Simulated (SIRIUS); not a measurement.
# ZrN (Fm-3m) in SIRIUS: equation of state, part 2 of 2

SIRIUS 7.10.0. Earlier steps stand in the parts before.

## 4. Single point, PBEsol, 11.92 Å³/atom (volume scaled by 0.98)

Contents of sirius.json:

```json
{
  "control": {
    "processing_unit": "cpu",
    "verbosity": 2,
    "num_bands_to_print": 16,
    "print_forces": true,
    "print_stress": true
  },
  "parameters": {
    "electronic_structure_method": "pseudopotential",
    "xc_functionals": ["XC_GGA_X_PBE_SOL", "XC_GGA_C_PBE_SOL"],
    "gk_cutoff": 9.2,
    "pw_cutoff": 18.4,
    "ngridk": [10, 10, 10],
    "shiftk": [0, 0, 0],
    "smearing": "fermi_dirac",
    "smearing_width": 0.0018374661,
    "num_bands": 16,
    "num_mag_dims": 0,
    "num_dft_iter": 100,
    "energy_tol": 1e-08,
    "density_tol": 1e-06
  },
  "iterative_solver": {
    "type": "davidson",
    "min_tolerance": 1e-09,
    "tolerance_scale": [0.1, 0.25]
  },
  "mixer": {
    "type": "anderson",
    "beta": 0.7,
    "max_history": 8
  },
  "settings": {
    "tol_ne": 1e-10,
    "pseudo_grid_cutoff": 6.5
  },
  "unit_cell": {
    "lattice_vectors": [
      [0.0, 0.707106781187, 0.707106781187],
      [0.707106781187, 0.0, 0.707106781187],
      [0.707106781187, 0.707106781187, 0.0]
    ],
    "lattice_vectors_scale": 6.1054412906,
    "atom_coordinate_units": "lattice",
    "atom_types": ["Zr", "N"],
    "atom_files": {
      "N": "N.json",
      "Zr": "Zr.json"
    },
    "atoms": {
      "Zr": [
        [0.5, 0.5, 0.5]
      ],
      "N": [
        [0.0, 0.0, 0.0]
      ]
    }
  }
}
```

Potentials or basis: PseudoDojo 0.4.1 PBEsol standard (scalar relativistic).

On the command line:

```sh
$ upf_to_json N.upf
$ upf_to_json Zr.upf
$ OMP_NUM_THREADS=1 sirius.scf --input=sirius.json --output=out.json --task=0
```

Output:

```text
[info] SIRIUS version : 7.10.0
[info] number of MPI ranks           : 1
[info] MPI grid                      : 1 1
[info] maximum number of OMP threads : 1
[fft] FFT context for density and potential
[fft] =====================================
[fft]   comm size                             : 1
[fft]   plane wave cutoff                     : 18.4
[fft]   grid size                             : 40 40 40   total : 64000
[fft]   grid limits                           : -19 20   -19 20   -19 20
[fft]   number of G-vectors within the cutoff : 8433
[fft]   local number of G-vectors             : 8433
[fft]   number of G-shells                    : 483
[fft] FFT context for coarse grid
[fft] =====================================
[fft]   comm size                             : 1
[fft]   plane wave cutoff                     : 18.4
[fft]   grid size                             : 40 40 40   total : 64000
[fft]   grid limits                           : -19 20   -19 20   -19 20
[fft]   number of G-vectors within the cutoff : 8433
[fft]   local number of G-vectors             : 8433
[fft]   number of G-shells                    : 483
[unit cell] lattice vectors
[unit cell]   a1 :       0.0000000000      4.3171989387      4.3171989387
[unit cell]   a2 :       4.3171989387      0.0000000000      4.3171989387
[unit cell]   a3 :       4.3171989387      4.3171989387      0.0000000000
[unit cell] reciprocal lattice vectors
[unit cell]   b1 :      -0.7276923529      0.7276923529      0.7276923529
[unit cell]   b2 :       0.7276923529     -0.7276923529      0.7276923529
[unit cell]   b3 :       0.7276923529      0.7276923529     -0.7276923529
[unit cell] unit cell volume :       160.92969217 [a.u.^3]
[unit cell] 1/sqrt(omega)    :         0.07882825
[unit cell] MT volume        :         0.00000000 ( 0.00%)
[unit cell] IT volume        :       160.92969217 (100.00%)
[unit cell] number of atom types : 2
[unit cell] type id : 0 symbol : Zr mt_radius :  16.030000 num_atoms : 1
[unit cell] type id : 1 symbol :  N mt_radius :  10.570000 num_atoms : 1
[unit cell] total number of atoms : 2
[unit cell] number of symmetry classes : 2
[unit cell] number of PAW atoms : 0
[unit cell] atom id  type id  class id             position                      vector_field
[unit cell] ------------------------------------------------------------------------------------------
[unit cell]      0        0        0      0.50000   0.50000   0.50000      0.00000   0.00000   0.00000
[unit cell]      1        1        1      0.00000   0.00000   0.00000      0.00000   0.00000   0.00000
[unit cell] atom id         position (Cartesian, a.u.)
[unit cell] ---------------------------------------------
[unit cell]      0       4.317199    4.317199    4.317199
[... 299 lines left out ...]
[find] +------------------------------+
[diagonalize] iterative solver tolerance (occupied, empty): 2.22609e-09 2.22609e-09
[diagonalize] average number of iterations: 2
[diagonalize] Lowest band energies
[diagonalize] ik:    0   -1.161052   -0.339257   -0.339257   -0.339257    0.058054    0.558074    0.558074    0.558074    0.640232    0.640232    0.640232    0.714626    0.714626    0.763885    0.994223    1.492096
[diagonalize] ik:    1   -1.160532   -0.344059   -0.339606   -0.339606    0.065764    0.528476    0.537734    0.537734    0.650167    0.651194    0.651194    0.741256    0.741256    0.784945    1.019145    1.416660
[diagonalize] ik:    2   -1.159163   -0.356031   -0.340514   -0.340514    0.085932    0.474160    0.501786    0.501786    0.667156    0.678015    0.678015    0.799411    0.799411    0.830008    1.077602    1.325693
[diagonalize] ik:    3   -1.157453   -0.369823   -0.341623   -0.341623    0.111478    0.422467    0.470808    0.470808    0.694570    0.715619    0.715619    0.864220    0.864220    0.865620    1.115691    1.238111
[diagonalize] ik:    4   -1.156056   -0.380312   -0.342511   -0.342511    0.133598    0.384895    0.450893    0.450893    0.735515    0.753710    0.753710    0.858595    0.919494    0.919494    1.122987    1.149479
[diagonalize] ...
[diagonalize] ik:   42   -1.153963   -0.366479   -0.365896   -0.349949    0.105393    0.439687    0.478351    0.479413    0.667575    0.735881    0.806136    0.841842    0.891641    1.069798    1.071444    1.098561
[diagonalize] ik:   43   -1.153741   -0.373023   -0.355254   -0.353931    0.085398    0.485234    0.497813    0.505683    0.586144    0.798067    0.808340    0.826416    0.853951    1.011685    1.029592    1.202247
[diagonalize] ik:   44   -1.154183   -0.370196   -0.359332   -0.350939    0.104952    0.441664    0.474429    0.482482    0.659373    0.741400    0.812104    0.825963    0.896353    1.027638    1.084063    1.126743
[diagonalize] ik:   45   -1.153897   -0.367997   -0.362356   -0.352561    0.104587    0.443540    0.477977    0.478800    0.695032    0.698883    0.819000    0.838541    0.885630    1.069012    1.078803    1.111210
[diagonalize] ik:   46   -1.153727   -0.367678   -0.360894   -0.355317    0.098600    0.460924    0.480843    0.482625    0.655471    0.732105    0.826649    0.828186    0.874563    1.064426    1.068287    1.132712
[find] Charges and magnetic moments
[find] --------------------------------------------------------------------------------
[find] total charge          : 17.000000
[find] Energy
[find] --------------------------------------------------------------------------------
[find] valence_eval_sum               :      -0.82283537
[find] <rho|V^{XC}>                   :     -11.77159336
[find] <rho|E^{XC}>                   :     -13.06001795
[find] <mag|B^{XC}>                   :       0.00000000
[find] <rho|V^{H}>                    :      13.04338906
[find] one-electron contribution      :      -2.09463107 (Ha),      -4.18926215 (Ry)
[find] hartree contribution           :       6.52169453
[find] xc contribution                :     -13.06001795
[find] ewald contribution             :     -52.44196813
[find] PAW contribution               :       0.00000000
[find] smearing (-TS)                 :      -0.00022546
[find] SCF correction                 :       0.00000937
[find] Total energy                   :     -61.07491325 (Ha),    -122.14982650 (Ry)
[find] Free energy (E-TS)             :     -61.07513871 (Ha),    -122.15027742 (Ry)
[find] band gap (eV)                  :       0.00000000
[find] Efermi                         :       0.65679659
[find] iteration : 11, RMS : 3.036437859622e-07, energy difference : 2.808349108818e-09
[find] Hartree energy of density residual : 2.659538468297e-12
[find] bands are converged : true
[find] iterative solver converged : true
[find] converged after 12 SCF iterations!
[find] Charges and magnetic moments
[find] --------------------------------------------------------------------------------
[find] total charge          : 17.000000
[find] Energy
[find] --------------------------------------------------------------------------------
[find] valence_eval_sum               :      -0.82283537
[find] <rho|V^{XC}>                   :     -11.77159336
[find] <rho|E^{XC}>                   :     -13.06001795
[find] <mag|B^{XC}>                   :       0.00000000
[find] <rho|V^{H}>                    :      13.04338906
[find] one-electron contribution      :      -2.09463107 (Ha),      -4.18926215 (Ry)
[find] hartree contribution           :       6.52169453
[find] xc contribution                :     -13.06001795
[find] ewald contribution             :     -52.44196813
[find] PAW contribution               :       0.00000000
[find] smearing (-TS)                 :      -0.00022546
[find] SCF correction                 :       0.00000937
[find] Total energy                   :     -61.07491325 (Ha),    -122.14982650 (Ry)
[find] Free energy (E-TS)             :     -61.07513871 (Ha),    -122.15027742 (Ry)
[find] band gap (eV)                  :       0.00000000
[find] Efermi                         :       0.65679659
[ground_state] === stress tensor components [kbar] ===
[ground_state] === stress_kin ===
[ground_state] -26191.358043    0.000000    0.000000
[ground_state]     0.000000-26191.358043   -0.000000
[ground_state]     0.000000   -0.000000-26191.358043
[ground_state] === stress_har ===
[ground_state] -3974.299788    0.000000    0.000000
[ground_state]     0.000000-3974.299788   -0.000000
[ground_state]     0.000000   -0.000000-3974.299788
[ground_state] === stress_ewald ===
[ground_state] 31957.967644   -0.000000    0.000000
[ground_state]    -0.00000031957.967644    0.000000
[ground_state]     0.000000    0.00000031957.967644
[ground_state] === stress_vloc ===
[ground_state]  3609.580384   -0.000000    0.000000
[ground_state]    -0.000000 3609.580384    0.000000
[ground_state]     0.000000    0.000000 3609.580384
[ground_state] === stress_xc ===
[ground_state] -2285.264771    0.000000    0.000000
[ground_state]     0.000000-2285.264771   -0.000000
[ground_state]     0.000000   -0.000000-2285.264771
[ground_state] === stress_core ===
[ground_state]  8663.928957   -0.000000   -0.000000
[ground_state]    -0.000000 8663.928957    0.000000
[ground_state]    -0.000000    0.000000 8663.928957
[ground_state] === stress_nonloc ===
[ground_state] -11754.169200    0.000000    0.000000
[ground_state]     0.000000-11754.169200   -0.000000
[ground_state]     0.000000   -0.000000-11754.169200
[ground_state] === stress_us_nl ===
[ground_state] -11754.169200    0.000000    0.000000
[ground_state]     0.000000-11754.169200   -0.000000
[ground_state]     0.000000   -0.000000-11754.169200
[ground_state] === stress_total ===
[ground_state]    26.385184    0.000000    0.000000
[ground_state]     0.000000   26.385184   -0.000000
[ground_state]     0.000000   -0.000000   26.385184
[ground_state] ==== total Forces in Ha/bohr =====
[ground_state] atom:    0, force:       0.0000000      0.0000000      0.0000000
[... 14 lines left out ...]
[ground_state] atom:    0, force:       0.0000000      0.0000000      0.0000000
[ground_state] atom:    1, force:       0.0000000      0.0000000      0.0000000
[~DFT_ground_state] local op. applied: 21106
[~DFT_ground_state] evp. work count: 5479.96
[~DFT_ground_state] number of iterative solver steps: 1472
```

Run time: 37 s. Hardware: 1 thread of Arm Neoverse V2, shared host; peak memory 0.34 GiB.

What came out:

* Free energy: -1661.9392 eV
* Pressure: -2.6 GPa
* Band gap on the k mesh: none (metal or under the smearing width)

## 5. Single point, PBEsol, 12.41 Å³/atom (volume scaled by 1.02)

Edit sirius.json of step 4 so:

```diff
@@ -43,3 +43,3 @@
     ],
-    "lattice_vectors_scale": 6.1054412906,
+    "lattice_vectors_scale": 6.1874033029,
     "atom_coordinate_units": "lattice",
```

On the command line:

```sh
$ upf_to_json N.upf
$ upf_to_json Zr.upf
$ OMP_NUM_THREADS=1 sirius.scf --input=sirius.json --output=out.json --task=0
```

Wall time 39 s (1 thread of Arm Neoverse V2, shared host); peak memory 0.34 GiB.

Results (log left out):

| Quantity | Value |
| --- | --- |
| Free energy | -1661.8936 eV |
| Pressure | -12.1 GPa |
| Band gap on the k mesh | none (metal or under the smearing width) |

## 6. Single point, PBEsol, 12.65 Å³/atom (volume scaled by 1.04)

Edit sirius.json of step 5 so:

```diff
@@ -43,3 +43,3 @@
     ],
-    "lattice_vectors_scale": 6.1874033029,
+    "lattice_vectors_scale": 6.2275823722,
     "atom_coordinate_units": "lattice",
```

Potentials or basis: PseudoDojo 0.4.1 PBEsol standard (scalar relativistic).

On the command line:

```sh
$ upf_to_json N.upf
$ upf_to_json Zr.upf
$ OMP_NUM_THREADS=1 sirius.scf --input=sirius.json --output=out.json --task=0
```

It took 40 s on 1 thread of Arm Neoverse V2, shared host; peak memory 0.35 GiB.

It converged, with:

```
Free energy            : -1661.8508 eV
Pressure               : -16.0 GPa
Band gap on the k mesh : none (metal or under the smearing width)
```

## 7. Single point, PBEsol, 12.90 Å³/atom (volume scaled by 1.06)

Edit sirius.json of step 6 so:

```diff
@@ -43,3 +43,3 @@
     ],
-    "lattice_vectors_scale": 6.2275823722,
+    "lattice_vectors_scale": 6.2672495715,
     "atom_coordinate_units": "lattice",
```

On the command line:

```sh
$ upf_to_json N.upf
$ upf_to_json Zr.upf
$ OMP_NUM_THREADS=1 sirius.scf --input=sirius.json --output=out.json --task=0
```

Run time: 41 s. Hardware: 1 thread of Arm Neoverse V2, shared host; peak memory 0.34 GiB.

The run converged. Its results:

* Free energy: -1661.7966 eV
* Pressure: -19.6 GPa
* Band gap on the k mesh: none (metal or under the smearing width)

## 8. Equation of state, PBEsol

Potentials or basis: PseudoDojo 0.4.1 PBEsol standard (scalar relativistic).

This step only gathers the single runs of the series.

What came out:

```yaml
Equilibrium_volume: 11.80 Å³/atom
Bulk_modulus: 268 GPa
Pressure_derivative_of_the_bulk_modulus: 4.3
```

Energy against volume, from the lowest point:
```tsv
volume (Å³/atom)	energy (meV/atom)
11.437	9.17
11.680	0.14
11.924	0.00
12.167	7.83
12.410	22.81
12.654	44.18
12.897	71.29
```
